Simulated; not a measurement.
Input and command of a plane-wave DFT calculation:

```yaml
crystal:
  lattice:
    - [4.8134683939, 0.0, 0.0]
    - [0.0, 4.8134683939, 0.0]
    - [0.0, 0.0, 3.468230783]
  atoms:
    - { symbol: Pd, position: [0.0, 0.0, 0.0] }
    - { symbol: Pd, position: [0.5, 0.5, 0.5] }
    - { symbol: F, position: [0.3044914945, 0.3044914945, 0.0] }
    - { symbol: F, position: [0.1955085055, 0.8044914945, 0.5] }
    - { symbol: F, position: [0.6955085055, 0.6955085055, 0.0] }
    - { symbol: F, position: [0.8044914945, 0.1955085055, 0.5] }
basis:
  ecutwfc: 420
kpoints:
  mp_grid: { grid: [10, 10, 14] }
hamiltonian:
  xc: pbesol
scf:
  occupations: { method: gaussian, width: 0.15 }
output:
  forces: true
  stress: true
  eigenvalues: true
  write_density: true
  write_potential: true
  elf: true
  volumetric_format: npy
```

```bash
dft run input.yaml --threads 1 --pin off --max-ram 2560MiB --backend cpu --events-out ev --progress --plain --runs-dir out
```

Processor: Arm Neoverse V1, 1 thread, on a host shared with other jobs.

Question: How long does it run, and how much memory does it take?

Answer: About 36 s on 1 thread of Arm Neoverse V1 (shared host), peak memory 0.56 GiB. It solves 39 bands at 168 k points (the mesh reduced by the symmetry that the task leaves, which can be less than the crystal's) with about 1527 plane waves, in 8 SCF iterations.
